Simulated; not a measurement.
## TlPb: strain energy, fitted

TlPb, R-3m, a = 3.471 Å, c = 16.846 Å. The structure is a Materials Project entry; whether it is the stable form wasn't checked. The program: PBEsol, PAW, 420 eV, Γ-centred 12×12×2 mesh on 6 atoms, Gaussian smearing 0.10 eV; no spin polarisation. Series: strain along c alone, the other axes held, atoms fixed by symmetry; x is the strain in per cent. y is the free energy over the unstrained cell, V0 = 29.296 Å³/atom.

```tsv
x (%)	y (meV/atom)
-3.0	?
-2.0	2.34
-1.0	0.88
0.0	0.00
1.0	-0.21
2.0	0.30
3.0	1.53
```

Question: Fit y = c2 x² + c3 x³ to the other rows, turn c2 into a modulus, and predict the missing energy.

Answer: Least squares on the rows shown. y = 0.3943 x² − 0.08372 x³. In eV per unit strain² c2 is 3.943; this is C33 with relaxed ions (E = ½ C33 V0 ε²): 2 × 3.943 × 160.2 / (29.296) = 43 GPa. The unstrained cell keeps some stress along the strain, worth a slope of -0.56 meV/atom per %, which the form leaves out. With a term in x⁴ added, the coefficient of x² becomes 0.1684, 57 % less, which shows how far this figure hangs on the form. At x = -3.0 the fit asked for gives 5.81 meV/atom. The run gave 4.51 meV/atom, so the fit is 1.30 meV/atom too high, 28 % of the span of the series, against an rms of 0.42 meV/atom on the fitted rows. The row lies outside the fitted range. With a term in x⁴ added, a fit to the same known rows predicts 8.56 meV/atom, further off still.

Spin–orbit coupling is left out, which can shift energies with elements as heavy as these.

Timing: 7 of the runs behind this (PBEsol single point; inputs of 6 atoms) needed 12 to 15 s of wall time each (median 13 s), on one thread (processor not recorded). Launch command of the longest: `dft run input.yaml --threads 1 --pin off --max-ram 1331MiB --backend cpu --events-out ev --progress --plain --runs-dir out`. The program was a development build.
